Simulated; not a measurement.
## Quadrupolar parameters in Ta2O5

The cell is a Materials Project structure (computed, not necessarily an observed phase), atoms as given.

Space group Pmmn:1 (No. 59); a = 3.8152, b = 12.9677, c = 3.8927 Å.

| site | Wyckoff | site symmetry | x | y | z |
| --- | --- | --- | --- | --- | --- |
| Ta | 4e | m.. | 0.0000 | 0.6457 | 0.5428 |
| O5 | 4e | m.. | 0.5000 | 0.6852 | 0.5033 |
| O9 | 4e | m.. | 0.0000 | 0.3510 | 0.0127 |
| O12 | 2b | mm2 | 0.5000 | 0.0000 | 0.4919 |

One atom of each set is listed.

Level of theory: DFT, PBE, plane waves and PAW (field gradients read without the response of the frozen cores, which leaves them typically 4 to 6 % off), scalar-relativistic, 420 eV cutoff, Γ-centred 5×2×5 k-points, Fermi–Dirac smearing 0.02 eV.

C_Q = eQV_zz/h, which is 24.18 MHz for Q = 1 b and V_zz = 10²¹ V/m²; η = (V_xx − V_yy)/V_zz.

181Ta: I = 7/2, Q = 3170 mb; ¹⁷O: I = 5/2, Q = -25.58 mb. Nuclear quadrupole moments: year-2017 set (Pyykkö).

```json
{"site": "Ta", "atoms": "4", "first shell": "6 O at 1.83–2.20 Å", "V_zz (10²¹ V/m²)": "-31.4", "η": "0.17", "C_Q (MHz)": "-2409"}
{"site": "O5", "atoms": "4", "first shell": "3 Ta at 1.98–2.20 Å", "V_zz (10²¹ V/m²)": "-5.54", "η": "0.46", "C_Q (MHz)": "3.43"}
{"site": "O9", "atoms": "4", "first shell": "2 Ta at 1.83–2.06 Å, angle 177°", "V_zz (10²¹ V/m²)": "-0.21", "η": "0.01", "C_Q (MHz)": "0.128"}
{"site": "O12", "atoms": "2", "first shell": "2 Ta at 1.89 Å, angle 172°", "V_zz (10²¹ V/m²)": "-4.82", "η": "0.02", "C_Q (MHz)": "2.98"}
```

At O5 V_zz stands upright on the plane through its three neighbours (within 7°).

At this cell the PBE pressure is 7 GPa, so with PBE the cell would grow if it were relaxed. The entry's cell may itself be off. The largest force is 0.4 eV/Å, so the atoms aren't at the calculated equilibrium and relaxing them would move these values. Without spin–orbit coupling the gradients at and beside Ta can be off by some per cent, at some sites by more.

Time and hardware: the run behind this (14 atoms in its input) took 20 s of wall time on one thread of Intel Xeon Platinum 8259CL (Skylake/Cascade Lake), with a peak memory of 0.56 GiB. Command: `dft run input.yaml --threads 1 --pin off --max-ram 3072MiB --backend cpu --events-out ev --progress --plain --runs-dir out`. The host was shared, so the time is rough. The program was a development build.
